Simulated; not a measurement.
**From the elastic tensor of CaH2O2 to moduli and sound speeds**

All numbers below come from DFT PBEsol, scalar-relativistic, plane waves, PAW. Settings: 420 eV plane-wave cutoff, Γ-centred 6×6×6 mesh, fixed occupations. No spin polarisation.

Symmetry: P-3m1, No. 164, trigonal system. The conventional cell has a = 3.561 Å, b = 3.561 Å, c = 4.768 Å, α = 90.00°, β = 90.00°, γ = 120.00°. Around Ca (site symmetry -3m) lie 6 O at 2.35 Å. H (site symmetry 3m) has 1 O at 0.98 Å as nearest neighbours. O (site symmetry 3m) is surrounded by 1 H at 0.98 Å.

Relaxed-ion constants (GPa, on the Cartesian axes of the calculation):
```
107.4  35.0  12.1  -1.4   0.0   0.0
 35.0 107.4  12.1   1.4   0.0   0.0
 12.2  12.2  48.9   0.0   0.0   0.0
 -1.3   1.3   0.0  10.5   0.0   0.0
  0.0   0.0   0.0   0.0  10.5  -1.3
  0.0   0.0   0.0   0.0  -1.4  36.1
```

Density 2.350 g/cm³; 5 atoms in 52.35 Å³.

The values that follow are for a polycrystal of randomly turned grains, by Hill's mean where one number stands. In a crystal this anisotropic the Voigt and Reuss bounds lie far apart, so Hill's mean and the sound speeds and Debye temperature from it are rough.

With S = C⁻¹: B_V = (C11+C22+C33+2(C12+C13+C23))/9, G_V = (C11+C22+C33−C12−C13−C23+3(C44+C55+C66))/15, 1/B_R = S11+S22+S33+2(S12+S13+S23), 15/G_R = 4(S11+S22+S33−S12−S13−S23)+3(S44+S55+S66); Hill is their mean. Then v_l = √((B+4G/3)/ρ), v_t = √(G/ρ), v_m = [(2/v_t³+1/v_l³)/3]^(−1/3) and Θ = (ħ/k_B)·v_m·(6π²n/V)^(1/3) for n atoms in the volume V; E = 9BG/(3B+G), ν = (3B−2G)/(2(3B+G)) and A^U = 5G_V/G_R + B_V/B_R − 6.

```
Bulk modulus, Voigt / Reuss / Hill          : 42.5 / 34.8 / 38.7 GPa
Shear modulus, Voigt / Reuss / Hill         : 25.0 / 17.5 / 21.3 GPa
Young's modulus                             : 54 GPa
Poisson ratio                               : 0.268
Pugh ratio B/G                              : 1.82
Universal anisotropy index                  : 2.38
Longitudinal and transverse sound speeds    : 5340 and 3008 m/s
Debye temperature from the mean sound speed : 455 K
```

Cost: 1 run of about 1.8 core-minutes, on Intel Xeon Platinum 8259CL (Skylake/Cascade Lake) (shared hosts).